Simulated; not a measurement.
# RuPbO3: the effect of functional

The system is RuPbO3.

```
Pb Ru O
1.0
     4.00014    0.00000    0.00000
     0.00000    4.00014    0.00000
     0.00000    0.00000    4.00014
Pb Ru O
1 1 3
Direct
  0.50000 0.50000 0.50000
  0.00000 0.00000 0.00000
  0.50000 0.00000 0.00000
  0.00000 0.50000 0.00000
  0.00000 0.00000 0.50000
```

The cell comes from a database or a generator and needn't be the stable form of this composition.

Alike in all runs:

```yaml
Program: an electronic-structure code
Task: band structure
Potentials_or_basis: built-in PAW
k_mesh: 5 × 5 × 5
Occupations: fermi-dirac, width 0.05 eV
Spin: no spin polarisation
```

```tsv
functional	cutoff	pressure (GPa)
PBE	420 eV (not typed: the program's choice for these potentials)	-2.5
PBEsol	420 eV (not typed: the program's choice for these potentials)	-9.5
RPBE	420 eV (not typed: the program's choice for these potentials)	?
revPBE	420 eV (not typed: the program's choice for these potentials)	0.6
BLYP	420 eV (not typed: the program's choice for these potentials)	4.3
r2SCAN	500 eV (not typed: the program's choice for these potentials)	-7.4
```

Question: What does the run with functional RPBE give?

Answer: Pressure 1.8 GPa.

Caveats: the PAW data sets come from PBE, with cores solved anew for the run's functional, which leaves a small shift of forces and pressure (some runs).

Wall-clock times with 5 atoms in the input: PBEsol band structure, 4 s; revPBE band structure, 4 s; RPBE band structure, 4 s; PBE band structure, 5.6 s; BLYP band structure, 5.9 s; r2SCAN band structure, 7 s. They ran on 2 threads of Arm Neoverse V1. This isn't a like-for-like benchmark. The hosts were shared, and the program was a development build.
